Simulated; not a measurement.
Set up this calculation, as the native input.

```
Task                                : band structure
Functional                          : r2SCAN
Potentials or basis                 : built-in PAW
Cutoff                              : 500 eV (not typed: the program's choice for these potentials)
k mesh                              : 7 × 7 × 7
Occupations                         : fermi-dirac, width 0.05 eV
Spin                                : no spin polarisation
Path                                : [["G", "X", "W", "K", "G", "L", "U", "W", "L", "K"], ["U", "X"]]
Points for each segment of the path : 14
```

Sn2Pt:

```xyz
3
Lattice="0.0000 3.2125 3.2125 3.2125 0.0000 3.2125 3.2125 3.2125 0.0000" Properties=species:S:1:pos:R:3 pbc="T T T"
Pt    0.0000    0.0000    0.0000
Sn    4.8187    4.8187    4.8187
Sn    1.6062    1.6062    1.6062
```

One way to write it, as run:

input.yaml

```yaml
crystal:
  lattice:
    - [0.0, 3.2125, 3.2125]
    - [3.2125, 0.0, 3.2125]
    - [3.2125, 3.2125, 0.0]
  atoms:
    - { symbol: Pt, position: [0.0, 0.0, 0.0] }
    - { symbol: Sn, position: [0.75, 0.75, 0.75] }
    - { symbol: Sn, position: [0.25, 0.25, 0.25] }
hamiltonian:
  xc: r2scan
  pseudopotentials: { kind: paw }
kpoints:
  mp_grid: { grid: [7, 7, 7] }
  band_path:
    path:
      - [[0.0, 0.0, 0.0], [0.5, 0.0, 0.5], [0.5, 0.25, 0.75], [0.375, 0.375, 0.75], [0.0, 0.0, 0.0], [0.5, 0.5, 0.5], [0.625, 0.25, 0.625], [0.5, 0.25, 0.75], [0.5, 0.5, 0.5], [0.375, 0.375, 0.75]]
      - [[0.625, 0.25, 0.625], [0.5, 0.0, 0.5]]
    npoints: 14
scf:
  occupations: { method: fermi_dirac, width: 0.05 }
  n_extra_bands: 7
output:
  forces: true
  stress: true
  eigenvalues: true
  fatbands: true
```

Potentials or basis: built-in PAW.

The run is started by

```console
$ dft run input.yaml --threads 2 --pin off --max-ram 5632MiB --backend cpu --events-out ev --progress --plain --runs-dir out
```

Results of the run:

```yaml
Pressure: 3.2 GPa
Band_gap_on_the_k_mesh: none (metal or under the smearing width)
```

Caveat: spin-orbit coupling is left out, which moves the levels of the heavy elements; the PAW data sets come from PBE, with cores solved anew for the run's functional, which leaves a small shift of forces and pressure.

It took 10 s on 2 threads of Arm Neoverse V2, on a shared host, peak memory 0.56 GiB.
